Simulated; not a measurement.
# TlSbO3: what symmetry allows forces and stress to be

```
CELL_PARAMETERS angstrom
2.56117 1.47869 7.39432
-2.56117 1.47869 7.39432
0.00000 -2.95738 7.39432
ATOMIC_POSITIONS crystal
Tl 0.62226 0.62226 0.62226
Tl 0.37898 0.37898 0.37898
Sb 0.83983 0.83983 0.83983
Sb 0.16790 0.16790 0.16790
O 0.81965 0.45004 0.07201
O 0.45004 0.07201 0.81965
O 0.07201 0.81965 0.45004
O 0.16481 0.55672 0.92780
O 0.92780 0.16481 0.55672
O 0.55672 0.92780 0.16481
```

These are results of an electronic-structure code, DFT PBE, scalar-relativistic, plane waves, PAW, not measurements.

Cutoff 420 eV; k points 6×6×6 on the computed 10-atom cell (Γ-centred); Gaussian smearing, width 0.02 eV; no spin polarisation.

This distorted cell has space group R3, with 3 operations.

Problem. Without a calculation: in which directions can each atom feel a force?

Solution. A force must be left unchanged by every operation that keeps its atom in place, so it lies in the space that those operations leave fixed. Atoms that the group maps onto each other feel forces of one size.
| atom | site symmetry | operations at the site | equivalent to atom | allowed force (Cartesian) |
| --- | --- | --- | --- | --- |
| Tl1 | 3. | 3 | 1 | along (0.00, 0.00, 1.00) |
| Tl2 | 3. | 3 | 2 | along (0.00, 0.00, 1.00) |
| Sb3 | 3. | 3 | 3 | along (0.00, 0.00, 1.00) |
| Sb4 | 3. | 3 | 4 | along (0.00, 0.00, 1.00) |
| O5 | 1 | 1 | 5 | any direction |
| O6 | 1 | 1 | 5 | any direction |
| O7 | 1 | 1 | 5 | any direction |
| O8 | 1 | 1 | 8 | any direction |
| O9 | 1 | 1 | 8 | any direction |
| O10 | 1 | 1 | 8 | any direction |

That leaves 10 independent force components of 30, tied by 1 condition that the forces sum to zero, so 9 remain. A relaxation in this cell that keeps the symmetry moves the atoms in these directions alone.

Problem. And the stress tensor?

Solution. It must be invariant under the point group, which leaves 2 independent components: yz, xz, xy vanish; xx = yy.

Problem. Do the computed values obey this?

Solution. Yes. Forces (eV/Å):
```
Tl1  0.000  0.000  0.757
Tl2  0.000  0.000  0.001
Sb3  0.000  0.000 -7.989
Sb4  0.000  0.000 -4.085
O5   0.076  0.154  1.140
O6   0.096 -0.143  1.140
O7  -0.172 -0.012  1.140
O8   2.561  0.085  2.632
O9  -1.354  2.175  2.632
O10 -1.207 -2.261  2.632
```

Stress (GPa, compression positive, xx yy zz yz xz xy): 18.12 18.12 6.92 0.00 0.00 0.00. The program imposes the same operations on density, forces and stress, so this confirms the analysis and is no independent test of the calculation.

Spin–orbit coupling is left out, which can shift energies with elements as heavy as these.

The PBE single point behind this (10 atoms in its input) took 37 s of wall time on 2 threads (processor not recorded). The program was a development build.
